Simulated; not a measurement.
ZrTiN2:

```
Zr Ti N
1.0
     1.57391    0.90870    5.11815
    -1.57391    0.90870    5.11815
     0.00000   -1.81740    5.11815
Zr Ti N
1 1 2
Direct
  0.50000 0.50000 0.50000
  0.00000 0.00000 0.00000
  0.25633 0.25633 0.25633
  0.74367 0.74367 0.74367
```

The cell comes from a database or a generator and needn't be the stable form of this composition.

- Program: an electronic-structure code
- Task: relaxation of cell and atoms
- Functional: PBEsol
- Potentials or basis: built-in PAW
- Cutoff: 420 eV (not typed: the program's choice for these potentials)
- k mesh: 10 × 10 × 10
- Occupations: fermi-dirac, width 0.05 eV
- Spin: no spin polarisation
- Hubbard terms: Ti d U = 4 eV, Zr d U = 4 eV

At the start: volume 10.98 Å³/atom.

Problem. How do energy, volume and symmetry change on relaxing?

Solution. It ends after 8 steps and the volume is 10.77 Å³/atom (-1.9 %); space group R-3m (No. 166, to 0.05 Å).

The path:
| step | energy change (eV) | largest force (eV/Å) | volume (Å³) |
| --- | --- | --- | --- |
| 1 | 0.0000 | 0.2113 | 43.92 |
| 2 | -0.0170 | 0.0641 | 42.81 |
| 3 | -0.0182 | 0.0191 | 43.09 |
| 4 | -0.0182 | 0.0092 | 43.11 |
| 5 | -0.0182 | 0.0001 | 43.10 |
| 6 | -0.0162 | 0.0004 | 43.10 |
| 7 | -0.0163 | 0.0000 | 43.09 |
| 8 | -0.0162 | 0.0000 | 43.09 |

Final structure:
```
Zr Ti N
1.0
     1.56429    0.90314    5.08325
    -1.56429    0.90314    5.08325
     0.00000   -1.80628    5.08325
Zr Ti N
1 1 2
Direct
  0.50000 0.50000 0.50000
  0.00000 0.00000 0.00000
  0.25549 0.25549 0.25549
  0.74451 0.74451 0.74451
```

Caveat: the plane-wave basis is chosen anew once the cell has moved, so the energies of steps on either side of that aren't comparable; the pressure holds a Pulay correction of +0.4 GPa for the finite cutoff; U without spin polarisation on a metal has little footing; the PAW data sets come from PBE, with cores solved anew for the run's functional, which leaves a small shift of forces and pressure.

The PBEsol+U cell relaxation behind this (4 atoms in its input) took 47 s on 2 threads of Arm Neoverse V1, with a peak memory of 0.52 GiB. The command was `dft run input.yaml --threads 2 --pin off --max-ram 5632MiB --backend cpu --events-out ev --progress --plain --runs-dir out`. The host was shared, so the time is rough. The program was a development build.
